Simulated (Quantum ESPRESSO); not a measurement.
# TaRu (Cmmm) in Quantum ESPRESSO: settings compared

One crystal, TaRu, is run at these levels: PBEsol, LDA; tasks: band structure, single point, equation of state.

Everything below comes from runs of Quantum ESPRESSO 7.5. Logs are shortened: lines on timing, memory, paths and dates and some standing lists are left out, and cuts for length are marked.

## 1. The structure

It takes space group Cmmm (No. 65, orthorhombic). The conventional cell has a = 3.308 Å, b = 4.683 Å, c = 4.162 Å, α = 90.00°, β = 90.00°, γ = 90.00°. Ta (site symmetry mmm) has 4 Ru at 2.66 Å and 4 Ta at 2.87 Å as nearest neighbours. Ru (site symmetry mmm) has 4 Ta at 2.66 Å and 4 Ru at 2.87 Å as nearest neighbours.

The cell comes from a database or a generator and needn't be the stable form of this composition.

## 2. Band structure, PBEsol

Input file pw.in:

```
&CONTROL
  calculation = 'scf'
  prefix = 'pwscf'
  outdir = './tmp'
  pseudo_dir = './pseudo'
  tprnfor = .true.
  tstress = .true.
  disk_io = 'low'
/
&SYSTEM
  ibrav = 0
  celldm(1) = 8
  nat = 2
  ntyp = 2
  ecutwfc = 56
  ecutrho = 448
  nbnd = 22
  occupations = 'smearing'
  smearing = 'fd'
  degauss = 0.00367493
/
&ELECTRONS
  conv_thr = 4d-10
  electron_maxstep = 120
  mixing_beta = 0.5
/
ATOMIC_SPECIES
Ta   180.9479 ta_pbesol_v1.uspp.F.UPF
Ru   101.0700 ru_pbesol_v1.2.uspp.F.UPF
CELL_PARAMETERS alat
  0.3907296945898  -0.5531259074829   0.0000000000000
  0.3907296945898   0.5531259074829   0.0000000000000
  0.0000000000000   0.0000000000000   0.9832299356054
ATOMIC_POSITIONS crystal
Ta     0.5000000000    0.5000000000    0.5000000000
Ru     0.0000000000    0.0000000000    0.0000000000
K_POINTS automatic
10 10 7 0 0 0
```

Input file bands.in:

```
&CONTROL
  calculation = 'bands'
  prefix = 'pwscf'
  outdir = './tmp'
  pseudo_dir = './pseudo'
  disk_io = 'low'
  verbosity = 'high'
/
&SYSTEM
  ibrav = 0
  celldm(1) = 8
  nat = 2
  ntyp = 2
  ecutwfc = 56
  ecutrho = 448
  nbnd = 22
  occupations = 'smearing'
  smearing = 'fd'
  degauss = 0.00367493
/
&ELECTRONS
  conv_thr = 1d-08
  electron_maxstep = 120
  mixing_beta = 0.5
  diago_full_acc = .true.
  startingwfc = 'random'
/
ATOMIC_SPECIES
Ta   180.9479 ta_pbesol_v1.uspp.F.UPF
Ru   101.0700 ru_pbesol_v1.2.uspp.F.UPF
CELL_PARAMETERS alat
  0.3907296945898  -0.5531259074829   0.0000000000000
  0.3907296945898   0.5531259074829   0.0000000000000
  0.0000000000000   0.0000000000000   0.9832299356054
ATOMIC_POSITIONS crystal
Ta     0.5000000000    0.5000000000    0.5000000000
Ru     0.0000000000    0.0000000000    0.0000000000
K_POINTS crystal
60
 0.0000000000  0.0000000000  0.0000000000 1
 0.0535358903  0.0535358903  0.0000000000 1
 0.1070717806  0.1070717806  0.0000000000 1
 0.1606076709  0.1606076709  0.0000000000 1
 0.2141435612  0.2141435612  0.0000000000 1
 0.2676794514  0.2676794514  0.0000000000 1
 0.3212153417  0.3212153417  0.0000000000 1
 0.3747512320  0.3747512320  0.0000000000 1
 0.2498341547  0.4165008213  0.0000000000 1
 0.1249170773  0.4582504107  0.0000000000 1
 0.0000000000  0.5000000000  0.0000000000 1
 0.0000000000  0.5000000000  0.1666666667 1
 0.0000000000  0.5000000000  0.3333333333 1
 0.0000000000  0.5000000000  0.5000000000 1
 0.0936878080  0.4686878080  0.5000000000 1
 0.1873756160  0.4373756160  0.5000000000 1
 0.2810634240  0.4060634240  0.5000000000 1
 0.3747512320  0.3747512320  0.5000000000 1
 0.3212153417  0.3212153417  0.5000000000 1
 0.2676794514  0.2676794514  0.5000000000 1
 0.2141435612  0.2141435612  0.5000000000 1
 0.1606076709  0.1606076709  0.5000000000 1
 0.1070717806  0.1070717806  0.5000000000 1
 0.0535358903  0.0535358903  0.5000000000 1
 0.0000000000  0.0000000000  0.5000000000 1
 0.0000000000  0.0000000000  0.3750000000 1
 0.0000000000  0.0000000000  0.2500000000 1
 0.0000000000  0.0000000000  0.1250000000 1
 0.0000000000  0.0000000000  0.0000000000 1
-0.0714285714  0.0714285714  0.0000000000 1
-0.1428571429  0.1428571429  0.0000000000 1
-0.2142857143  0.2142857143  0.0000000000 1
-0.2857142857  0.2857142857  0.0000000000 1
-0.3571428571  0.3571428571  0.0000000000 1
-0.4285714286  0.4285714286  0.0000000000 1
-0.5000000000  0.5000000000  0.0000000000 1
-0.4373756160  0.5626243840  0.0000000000 1
-0.3747512320  0.6252487680  0.0000000000 1
-0.3747512320  0.6252487680  0.1250000000 1
-0.3747512320  0.6252487680  0.2500000000 1
-0.3747512320  0.6252487680  0.3750000000 1
-0.3747512320  0.6252487680  0.5000000000 1
-0.4165008213  0.5834991787  0.5000000000 1
-0.4582504107  0.5417495893  0.5000000000 1
-0.5000000000  0.5000000000  0.5000000000 1
-0.5000000000  0.5000000000  0.4000000000 1
-0.5000000000  0.5000000000  0.3000000000 1
-0.5000000000  0.5000000000  0.2000000000 1
-0.5000000000  0.5000000000  0.1000000000 1
-0.5000000000  0.5000000000  0.0000000000 1
 0.0000000000  0.0000000000  0.5000000000 1
-0.0555555556  0.0555555556  0.5000000000 1
-0.1111111111  0.1111111111  0.5000000000 1
-0.1666666667  0.1666666667  0.5000000000 1
-0.2222222222  0.2222222222  0.5000000000 1
-0.2777777778  0.2777777778  0.5000000000 1
-0.3333333333  0.3333333333  0.5000000000 1
-0.3888888889  0.3888888889  0.5000000000 1
-0.4444444444  0.4444444444  0.5000000000 1
-0.5000000000  0.5000000000  0.5000000000 1
```

Potentials or basis: GBRV 1.5 PBEsol.

The run is started by

```sh
$ OMP_NUM_THREADS=1 mpirun -n 2 pw.x -nk 2 -in pw.in > pw.out
$ OMP_NUM_THREADS=1 mpirun -n 2 pw.x -nk 2 -in bands.in > bands.out
```

pw.out:

```text
This program is part of the open-source Quantum ESPRESSO suite
     for quantum simulation of materials; please cite
         "P. Giannozzi et al., J. Phys.:Condens. Matter 21 395502 (2009);
         "P. Giannozzi et al., J. Phys.:Condens. Matter 29 465901 (2017);
         "P. Giannozzi et al., J. Chem. Phys. 152 154105 (2020);
     in publications or presentations arising from this work. More details at

     Message from routine setup:
     using ibrav=0 with symmetry is DISCOURAGED, use correct ibrav instead

     K-points division:     npool     =       2
     Subspace diagonalization in iterative solution of the eigenvalue problem:
     a serial algorithm will be used

     G-vector sticks info
     --------------------
     sticks:   dense  smooth     PW     G-vecs:    dense   smooth      PW
     Sum         981     487    165                34769    12295    2305

     Using Slab Decomposition

     bravais-lattice index     =            0
     lattice parameter (alat)  =       8.0000  a.u.
     unit-cell volume          =     217.5983 (a.u.)^3
     number of atoms/cell      =            2
     number of atomic types    =            2
     number of electrons       =        29.00
     number of Kohn-Sham states=           22
     kinetic-energy cutoff     =      56.0000  Ry
     charge density cutoff     =     448.0000  Ry
     scf convergence threshold =      4.0E-10
     mixing beta               =       0.5000
     number of iterations used =            8  plain     mixing
     Exchange-correlation= SLA  PW   PSX  PSC
                           (   1   4  10   8   0   0   0)

     celldm(1)=   8.000000  celldm(2)=   0.000000  celldm(3)=   0.000000
     celldm(4)=   0.000000  celldm(5)=   0.000000  celldm(6)=   0.000000

     crystal axes: (cart. coord. in units of alat)
               a(1) = (   0.390730  -0.553126   0.000000 )
               a(2) = (   0.390730   0.553126   0.000000 )
               a(3) = (   0.000000   0.000000   0.983230 )

     reciprocal axes: (cart. coord. in units 2 pi/alat)
               b(1) = (  1.279657 -0.903953  0.000000 )
               b(2) = (  1.279657  0.903953 -0.000000 )
               b(3) = ( -0.000000  0.000000  1.017056 )

     PseudoPot. # 1 for Ta read from file:
     ta_pbesol_v1.uspp.F.UPF
     Pseudo is Ultrasoft + core correction, Zval = 13.0
     Generated by new atomic code, or converted to UPF format
     Using radial grid of  921 points,  7 beta functions with:
                l(1) =   0
                l(2) =   0
                l(3) =   1
                l(4) =   1
                l(5) =   2
                l(6) =   2
                l(7) =   3
     Q(r) pseudized with  6 coefficients,  rinner =    1.300   1.300   1.300
                                                       1.300   1.300   1.300
                                                       1.300

     PseudoPot. # 2 for Ru read from file:
     ru_pbesol_v1.2.uspp.F.UPF
     Pseudo is Ultrasoft + core correction, Zval = 16.0
     Generated by new atomic code, or converted to UPF format
     Using radial grid of  967 points,  6 beta functions with:
                l(1) =   0
                l(2) =   0
                l(3) =   1
                l(4) =   1
                l(5) =   2
                l(6) =   2
     Q(r) pseudized with  8 coefficients,  rinner =    1.300   1.300   1.300
                                                       1.300   1.300

     atomic species   valence    mass     pseudopotential
     Ta               13.00   180.94790     Ta( 1.00)
     Ru               16.00   101.07000     Ru( 1.00)

      8 Sym. Ops., with inversion, found

   Cartesian axes

     site n.     atom                  positions (alat units)
         1        Ta     tau(   1) = (   0.3907297   0.0000000   0.4916150  )
         2        Ru     tau(   2) = (   0.0000000   0.0000000   0.0000000  )

     number of k points=   124  Fermi-Dirac smearing, width (Ry)=  0.0037

     Number of k-points >= 100: set verbosity='high' to print them.

[... 3 lines left out ...]

     Initial potential from superposition of free atoms

     starting charge      27.9990, renormalised to      29.0000

     negative rho (up, down):  1.700E-01 0.000E+00
     Starting wfcs are   26 randomized atomic wfcs

     Self-consistent Calculation

     iteration #  1     ecut=    56.00 Ry     beta= 0.50
     Davidson diagonalization with overlap
     ethr =  1.00E-02,  avg # of iterations =  3.3

     negative rho (up, down):  1.698E-01 0.000E+00

     total energy              =    -335.81667113 Ry
     estimated scf accuracy    <       0.77265668 Ry

     iteration #  2     ecut=    56.00 Ry     beta= 0.50
     Davidson diagonalization with overlap
     ethr =  2.66E-03,  avg # of iterations =  2.0

     negative rho (up, down):  1.693E-01 0.000E+00

     total energy              =    -335.67848874 Ry
     estimated scf accuracy    <       1.74399758 Ry

     iteration #  3     ecut=    56.00 Ry     beta= 0.50
     Davidson diagonalization with overlap
     ethr =  2.66E-03,  avg # of iterations =  1.9

     negative rho (up, down):  1.706E-01 0.000E+00

     total energy              =    -335.95177493 Ry
     estimated scf accuracy    <       0.65911159 Ry

     iteration #  4     ecut=    56.00 Ry     beta= 0.50
     Davidson diagonalization with overlap
     ethr =  2.27E-03,  avg # of iterations =  1.0

     negative rho (up, down):  1.712E-01 0.000E+00

     total energy              =    -336.01479035 Ry
     estimated scf accuracy    <       0.00307812 Ry

     iteration #  5     ecut=    56.00 Ry     beta= 0.50
     Davidson diagonalization with overlap
     ethr =  1.06E-05,  avg # of iterations =  4.0

     negative rho (up, down):  1.714E-01 0.000E+00

     total energy              =    -336.01528091 Ry
     estimated scf accuracy    <       0.00014915 Ry

     iteration #  6     ecut=    56.00 Ry     beta= 0.50
     Davidson diagonalization with overlap
     ethr =  5.14E-07,  avg # of iterations =  2.0

     negative rho (up, down):  1.715E-01 0.000E+00

     total energy              =    -336.01529504 Ry
     estimated scf accuracy    <       0.00001280 Ry

     iteration #  7     ecut=    56.00 Ry     beta= 0.50
     Davidson diagonalization with overlap
     ethr =  4.41E-08,  avg # of iterations =  2.0

     negative rho (up, down):  1.715E-01 0.000E+00

     total energy              =    -336.01529670 Ry
     estimated scf accuracy    <       0.00000024 Ry

     iteration #  8     ecut=    56.00 Ry     beta= 0.50
     Davidson diagonalization with overlap
     ethr =  8.19E-10,  avg # of iterations =  4.0

     negative rho (up, down):  1.715E-01 0.000E+00

     total energy              =    -336.01529681 Ry
     estimated scf accuracy    <       0.00000016 Ry

     iteration #  9     ecut=    56.00 Ry     beta= 0.50
     Davidson diagonalization with overlap
     ethr =  5.37E-10,  avg # of iterations =  1.0

     negative rho (up, down):  1.714E-01 0.000E+00

     total energy              =    -336.01529682 Ry
     estimated scf accuracy    <          5.3E-09 Ry

     iteration # 10     ecut=    56.00 Ry     beta= 0.50
     Davidson diagonalization with overlap
     ethr =  1.82E-11,  avg # of iterations =  2.0

     negative rho (up, down):  1.714E-01 0.000E+00

     End of self-consistent calculation

     Number of k-points >= 100: set verbosity='high' to print the bands.

     the Fermi energy is    20.4780 ev

!    total energy              =    -336.01529682 Ry
     estimated scf accuracy    <          2.2E-10 Ry
     smearing contrib. (-TS)   =      -0.00145065 Ry
     internal energy E=F+TS    =    -336.01384617 Ry

     The total energy is F=E-TS. E is the sum of the following terms:
     one-electron contribution =     -60.01726744 Ry
     hartree contribution      =      47.16970262 Ry
     xc contribution           =     -67.76043186 Ry
     ewald contribution        =    -255.40584950 Ry

     convergence has been achieved in  10 iterations

     negative rho (up, down):  1.714E-01 0.000E+00

     Forces acting on atoms (cartesian axes, Ry/au):

     atom    1 type  1   force =     0.00000000    0.00000000    0.00000000
     atom    2 type  2   force =     0.00000000    0.00000000    0.00000000

     Total force =     0.000000     Total SCF correction =     0.000000

     Computing stress (Cartesian axis) and pressure

     negative rho (up, down):  1.714E-01 0.000E+00
          total   stress  (Ry/bohr**3)                   (kbar)     P=      -90.12
  -0.00054501  -0.00000000   0.00000000          -80.17       -0.00        0.00
   0.00000000  -0.00070527   0.00000000            0.00     -103.75        0.00
   0.00000000   0.00000000  -0.00058758            0.00        0.00      -86.44

=------------------------------------------------------------------------------=
   JOB DONE.
=------------------------------------------------------------------------------=
```

It took 36 s on 2 MPI ranks of Arm Neoverse V2, shared host; peak memory 0.38 GiB.

What came out:

```
Free energy            : -4571.7210 eV
Pressure               : -9.0 GPa
Band gap on the k mesh : none (metal or under the smearing width)
```

Levels at the corners of the path, in eV from the Fermi level:
```
point  band 10  band 11  band 12  band 13  band 14  band 15  band 16  band 17  band 18  band 19
    Γ    -5.45    -3.64    -2.66    -1.60    -0.33    -0.30     0.99     2.46     3.54     3.73
    X    -4.46    -4.37    -3.70    -1.54     1.26     1.56     2.45     2.98     3.24     5.01
    S    -4.03    -3.05    -2.63    -1.87    -1.51    -0.74     0.02     2.86     3.44     3.93
    R    -5.22    -3.40    -3.05    -0.29     0.59     0.88     1.21     2.33     3.67     4.03
    A    -3.35    -3.27    -3.18    -2.81    -2.36     0.95     1.37     3.25     3.42     7.95
    Z    -5.21    -3.01    -1.88    -1.33    -1.02    -0.72    -0.49     0.07     2.37     2.57
    Γ    -5.45    -3.64    -2.66    -1.60    -0.33    -0.30     0.99     2.46     3.54     3.73
    Y    -5.35    -5.08    -4.09     0.52     1.11     1.89     3.08     4.04     5.27     6.56
   X1    -4.46    -4.37    -3.70    -1.54     1.26     1.56     2.45     2.98     3.24     5.01
   A1    -3.35    -3.27    -3.18    -2.81    -2.36     0.95     1.37     3.25     3.42     7.95
    T    -3.66    -3.61    -2.93    -2.06    -1.10     0.16     1.15     1.74     6.44     6.80
    Y    -5.35    -5.08    -4.09     0.52     1.11     1.89     3.08     4.04     5.27     6.56
    Z    -5.21    -3.01    -1.88    -1.33    -1.02    -0.72    -0.49     0.07     2.37     2.57
    T    -3.66    -3.61    -2.93    -2.06    -1.10     0.16     1.15     1.74     6.44     6.80
```

Caveat: spin-orbit coupling is left out, which moves the levels of the heavy elements.

## 3. Single point, LDA, 15.16 Å³/atom

Input file pw.in:

```
&CONTROL
  calculation = 'scf'
  prefix = 'pwscf'
  outdir = './tmp'
  pseudo_dir = './pseudo'
  tprnfor = .true.
  tstress = .true.
  disk_io = 'nowf'
/
&SYSTEM
  ibrav = 0
  nat = 2
  ntyp = 2
  ecutwfc = 56
  ecutrho = 448
  nbnd = 22
  occupations = 'smearing'
  smearing = 'fd'
  degauss = 0.00367493
/
&ELECTRONS
  conv_thr = 4d-10
  electron_maxstep = 120
  mixing_beta = 0.5
/
ATOMIC_SPECIES
Ta   180.9479 ta_lda_v1.uspp.F.UPF
Ru   101.0700 ru_lda_v1.2.uspp.F.UPF
CELL_PARAMETERS angstrom
   1.6203549333   -2.2938115668    0.0000000000
   1.6203549333    2.2938115668    0.0000000000
   0.0000000000    0.0000000000    4.0774517494
ATOMIC_POSITIONS crystal
Ta     0.5000000000    0.5000000000    0.5000000000
Ru     0.0000000000    0.0000000000    0.0000000000
K_POINTS automatic
10 10 7 0 0 0
```

Potentials or basis: GBRV 1.5 LDA.

The run is started by

```sh
$ OMP_NUM_THREADS=1 mpirun -n 2 pw.x -nk 2 -in pw.in > pw.out
```

Wall time 24 s (2 MPI ranks of Arm Neoverse V2, shared host); peak memory 0.36 GiB.

The run converged. Its results:

| Item | Value |
| --- | --- |
| Free energy | -4576.6536 eV |
| Pressure | 1.3 GPa |
| Band gap on the k mesh | none (metal or under the smearing width) |

(Continued in part 2 of 2.)
